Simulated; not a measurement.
## How ZrH stores the work of compression

Level of theory: DFT PBEsol, scalar-relativistic, plane waves, PAW. (420 eV cutoff, 14×14×8 k-mesh, Gaussian smearing of 0.10 eV, no spin polarisation)

Reference structure (relaxed):

```
CELL_PARAMETERS angstrom
3.19028 0.00000 0.00000
0.00000 3.19028 0.00000
0.00000 0.00000 4.99051
ATOMIC_POSITIONS crystal
Zr 0.00000 0.50000 0.00000
Zr 0.50000 0.00000 0.50000
H 0.00000 0.00000 0.75000
H 0.00000 0.00000 0.25000
```

Cell and atoms were relaxed at each target pressure within the start's symmetry (P4_2/mmc), at zero temperature; other phases can be more stable under pressure. H = E + PV with P the target; E is the free energy at the smearing used, whose derivative the pressure is, per atom and counted from zero pressure. The mesh named is that at zero pressure; some other pressures ran on another.

```csv
P (GPa),V (Å³/atom),E − E0 (meV),H − H0 (meV)
0,12.698,0.0,0.0
3,12.402,2.7,235.0
8,11.972,17.4,615.2
15,11.464,53.5,1126.8
30,10.600,173.5,2158.3
60,9.417,496.6,4023.2
```

Task: Thermodynamics gives dH/dP = V along a relaxed path. Integrate V over P by the trapezoid rule and compare with the computed enthalpies.

Result: With 1 eV/Å³ = 160.22 GPa, each step adds the mean volume times ΔP / 160.22:
```tsv
P (GPa)	∫V dP (meV)	H − H0 (meV)	difference (meV)
3	235.0	235.0	0.0
8	615.3	615.2	0.2
15	1127.3	1126.8	0.5
30	2160.1	2158.3	1.8
60	4034.2	4023.2	11.0
```

V(P) curves upward, so the trapezoid rule runs high; integrating a smooth curve through the same points (P as a polynomial of degree 4 in ln V) puts that excess at about 11.2 meV at 60 GPa, against the 11.0 meV found.

Task: At 60 GPa, how much of the enthalpy change is stored energy and how much is the PV term?

Result: E rises by 497 meV/atom and PV is 60 × 9.417 / 160.22 = 3527 meV/atom, so PV makes 88 % of ΔH. So between rival structures at high pressure a small difference in volume can outweigh the difference in energy: 1 % of this volume is worth 35.3 meV/atom at this pressure.

Task: What bulk modulus do the lowest pressures give, and how is the compression shared among the axes?

Result: From the pressures that the runs reached, -3.02 GPa (13.034 Å³) and 3.01 GPa (12.402 Å³), B = −ΔP/Δln V = 6.03 / 0.0497 = 121 GPa, a mean over that range. The linear compressibilities −Δln(length)/ΔP are 3.23 along a, 3.23 along b, 1.78 along c (in TPa⁻¹). With fixed angles they add up to 1/B: 8.24 against 8.24. Softest: a and b, at 39 % of the volume change per axis.

Timing: 7 of the runs behind this (inputs of 4 atoms) took 32 to 53 s of wall time each (median 38 s), on one thread of Arm Neoverse V1 or Arm Neoverse V2. For example: PBEsol cell relaxation, 38 s. Launch command of the longest: `dft run input.yaml --threads 1 --pin off --max-ram 2560MiB --backend cpu --events-out ev --progress --plain --runs-dir out`. The hosts were shared with other jobs. The program was a development build.
